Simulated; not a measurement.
# GaAs: a line through an energy map

One table from this session's results is given with a row withheld; the runs are named, their logs left out.

Computed with an electronic-structure code (DFT PBEsol, scalar-relativistic, plane waves, PAW, unless a step's input says otherwise).

17 further runs of the same task are left out: 17 set aside as unsound or not needed.

### The system as given

The structure is cubic, space group F-43m (No. 216). Conventional cell: a = 5.659 Å, b = 5.659 Å, c = 5.659 Å, α = 90.00°, β = 90.00°, γ = 90.00°. Ga (site symmetry -43m) is surrounded by 4 As at 2.45 Å. Around As (site symmetry -43m) lie 4 Ga at 2.45 Å.

Coordinates:

```cif
data_structure
_symmetry_space_group_name_H-M 'P 1'
_symmetry_Int_Tables_number 1
_cell_length_a 4.0012
_cell_length_b 4.0012
_cell_length_c 4.0012
_cell_angle_alpha 60.000
_cell_angle_beta 60.000
_cell_angle_gamma 60.000
_cell_volume 45.30
loop_
_atom_site_label
_atom_site_type_symbol
_atom_site_fract_x
_atom_site_fract_y
_atom_site_fract_z
_atom_site_occupancy
Ga1 Ga 0.00000 0.00000 0.00000 1
As1 As 0.75000 0.75000 0.75000 1
```

This cell was relaxed beforehand with the same method: volume 22.65 Å³/atom, gap on the mesh 0.43 eV.

### Plan of the line

The energy is mapped over volume and the cell's shape.

- volume per atom: 7 values from 19.02 to 26.27 Å³
- length along [111] over the lengths across it, relative to the cubic cell: 7 values from 0.886 to 1.128

Nothing else is relaxed (fractional coordinates fixed). Energies count from the relaxed crystal. Points are written as (first, second).

The first run:

The input, input.yaml:

```yaml
crystal:
  lattice:
    - [0.0, 2.5643631259, 2.5643631259]
    - [2.5643631259, 0.0, 2.5643631259]
    - [2.7835306944, 2.7835306944, -0.2191675685]
  atoms:
    - { symbol: Ga, position: [0.0, 0.0, 0.0] }
    - { symbol: As, position: [0.75, 0.75, 0.75] }
basis:
  ecutwfc: 420
kpoints:
  mp_grid: { grid: [12, 12, 12] }
hamiltonian:
  xc: pbesol
  pseudopotentials: { kind: paw, paw: { folder: soft_1 } }
scf:
  occupations: { method: gaussian, width: 0.05 }
output:
  forces: true
  stress: true
  eigenvalues: true
```

Started as:

```bash
dft run input.yaml --threads 1 --pin off --max-ram 2048MiB --backend cpu --events-out ev --progress --plain --runs-dir out
```

Steps of the session up to this table: The run at (19.02 Å³, 1.128); Point (20.23 Å³, 1.128); Point (21.44 Å³, 1.128); Grid point (23.86 Å³, 1.128); The run at (25.06 Å³, 1.128); The run at (26.27 Å³, 1.128).

One table of the session follows, with a row left open; its other results are not shown here.

```
volume per atom (Å³)  energy (meV/atom)  slope (meV/atom per Å³)  pressure (GPa)  band gap on the k-mesh (eV)  largest force on an atom (eV/Å)
               19.02                312                     −128            20.5                         0.38                             1.56
               20.23                190                      −77            12.3                         0.40                             1.17
               21.44                  ?                        ?               ?                            ?                                ?
               22.65                 92                      −10             1.7                         0.04                             0.59
               23.86                 93                       11            −1.7                         0.00                             0.38
               25.06                116                       26            −4.2                         0.00                             0.20
               26.27                155                       38            −6.1                         0.00                             0.05
```

**Question.** Estimate the row for volume per atom (Å³) = 21.44.

Worked estimate for «energy (meV/atom)». A straight line through the neighbours (20.23, 190) and (22.65, 92) gives 190 + (92 − 190) × (21.44 − 20.23) / (22.65 − 20.23) = 141; a parabola fitted to 4 rows on both sides gives 121.

**Answer.** energy (meV/atom): 121; slope (meV/atom per Å³): −39; pressure (GPa): 6.2; band gap on the k-mesh (eV): 0.21; largest force on an atom (eV/Å): 0.85. In «energy (meV/atom)» the line misses by +20 and the parabola by +0.

Energies count from the relaxed crystal. Rows without a step come from runs not printed here or follow by symmetry. Slopes come from the forces (and the stress, where the cell changes), not from differences of energies.

**Reading.** The lowest point of the line is at 22.65 Å³, 92 meV/atom from the zero. A fit to energies and slopes at the lowest point and its two neighbours puts the minimum at 23.198 Å³, with a curvature of about 18 meV/atom per (Å³)². V·d²E/dV² there is about 66 GPa, a bulk modulus under this line's constraint. The highest point computed, at 19.02 Å³, lies 220 meV/atom above the lowest. The gap on the mesh reads zero on part of the line; semilocal functionals close small gaps early. This is one cut through a surface in two coordinates; the map's lowest point lies off it. The gap on the mesh closes on part of the grid.

Limits of these values: Warnings in the runs' records: pseudo functional mismatch.

Run times: 8 timed runs behind this (inputs of 2 atoms) needed 8.4 s to 7.8 min of wall time each (median 10 s), on one thread of AMD EPYC 7R43 (Zen 3). For example: PBEsol single point (6 runs), 8.4 to 14 s each; PBEsol cell relaxation, 14 s. Each time covers all that its run computed. The hosts were shared with other jobs. The program was a development build.
